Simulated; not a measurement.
## MnPd under changes of volume

One of the cells (15.042 Å³/atom); the others are scaled copies at fixed shape and fractional positions:

```
Pd Mn
1.0
     3.11013    0.00000    0.00000
     0.00000    3.11013    0.00000
     0.00000    0.00000    3.11013
Pd Mn
1 1
Direct
  0.50000 0.50000 0.50000
  0.00000 0.00000 0.00000
```

The cell comes from a database or a generator and needn't be the stable form of this composition.

```yaml
Program: an electronic-structure code
Functional: PBEsol
Potentials_or_basis: all-electron LAPW, scalar-relativistic
Cutoff: 266 eV (chosen from the basis error)
Basis_error_allowed: 0.001 eV/atom
k_mesh: 9 × 9 × 9
Occupations: fermi-dirac, width 0.05 eV
Spin: collinear spin, ferromagnetic start
Starting_moments: "[0.0, 4.0] μB"
```

```tsv
volume (Å³/atom)	energy over the lowest point (meV/atom)	pressure (GPa)	moment (μB per cell)
14.139	?	?	?
14.440	0.00	-0.4	4.31
14.741	3.94	-3.4	4.33
15.042	13.15	-6.0	4.36
15.343	26.80	-8.2	4.40
15.644	44.22	-10.2	4.44
15.944	64.90	-11.9	4.48
```

Problem. What does the run at 14.139 Å³/atom give?

Solution. Energy over the lowest point 2.19 meV/atom; pressure 3.1 GPa; moment 4.30 μB per cell.

Worked out: A Birch-Murnaghan fit of order 3 (a polynomial in V^(-2/3)) to the other rows has its minimum at 14.39 Å³/atom, just outside them, with B0 = V·E''(V) = 158 GPa and B' = 6.2. It gives 2.09 meV/atom at 14.139 Å³/atom, against the run's 2.19, and -dE/dV = 2.9 GPa, against 3.1. A parabola through the other rows of the moment, of slope 0.0574 μB per Å³/atom there, extrapolates to 4.29 μB, against the run's 4.30.

Energies are extrapolated to zero smearing.

Time and hardware: 7 timed runs behind this (PBEsol single point; inputs of 2 atoms) needed 32 to 43 s of wall time each (median 35 s), on 2 threads of Intel Xeon at 2.5 GHz (Skylake/Cascade Lake). Launch command: `dft run input.yaml --threads 2 --pin off --max-ram 6144MiB --backend cpu --events-out ev --progress --plain --runs-dir out`. The hosts were shared, and the program was a development build.
